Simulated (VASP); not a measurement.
Crystal: CeO2.

```
Ce O
1.0
     0.00000    2.70365    2.70365
     2.70365    0.00000    2.70365
     2.70365    2.70365    0.00000
Ce O
1 2
Direct
  0.00000 0.00000 0.00000
  0.75000 0.75000 0.75000
  0.25000 0.25000 0.25000
```

Program: VASP 6.6.1. Alike in all runs: cell as given.

**Question.** Order these runs on this cell by their pressure, lowest first.
A. level r2SCAN; potentials or basis VASP PAW PBE potentials, release 64 (Ce, O); spin collinear, ferromagnetic start, SOC; k mesh 6 × 6 × 6; cutoff (eV) 520; smearing gaussian 0.02 eV; ladder gaps
B. level PBE; potentials or basis VASP PAW PBE potentials, release 64 (Ce, O); spin collinear, ferromagnetic start; k mesh 10 × 10 × 10; cutoff (eV) 520; smearing gaussian 0.02 eV; ladder gaps
C. level PBEsol; potentials or basis VASP PAW PBE potentials, release 64 (Ce_GW, O_GW); spin collinear, ferromagnetic start; k mesh 9 × 9 × 9; cutoff (eV) 550; smearing gaussian 0.02 eV
D. level LDA; potentials or basis VASP PAW LDA potentials, release 64 (Ce, O); spin collinear, random start; k mesh 9 × 9 × 9; cutoff (eV) 500; smearing gaussian 0.05 eV

**Answer.** D (-5.0 GPa), C (-1.2 GPa), A (3.0 GPa), B (5.8 GPa).

Caveats: the magnetic or orbital state may not be the lowest; without U or exact exchange the f levels are misplaced, which can shift volumes; spin-orbit coupling is left out, which moves the levels of the heavy elements (some runs); the PAW data sets were made with another functional, which shifts forces and pressure a little (some runs); an odd mesh through Γ misses points on the zone boundary, where band edges often lie (some runs).

Not every run made on this cell is shown here.

Wall-clock times with 3 atoms in the input: PBEsol single point, 2.5 min on one MPI rank; PBE band structure, 3.1 min on one MPI rank; LDA band structure, 4.6 min on one MPI rank; r2SCAN band structure with spin-orbit coupling, 16 min on 2 MPI ranks. They ran on various AMD EPYC and Intel Xeon processors. Launch command of the longest: `mpirun -np 2 vasp_ncl > vasp.out`. Each time covers all that its run computed. The hosts were shared, so the times are rough.
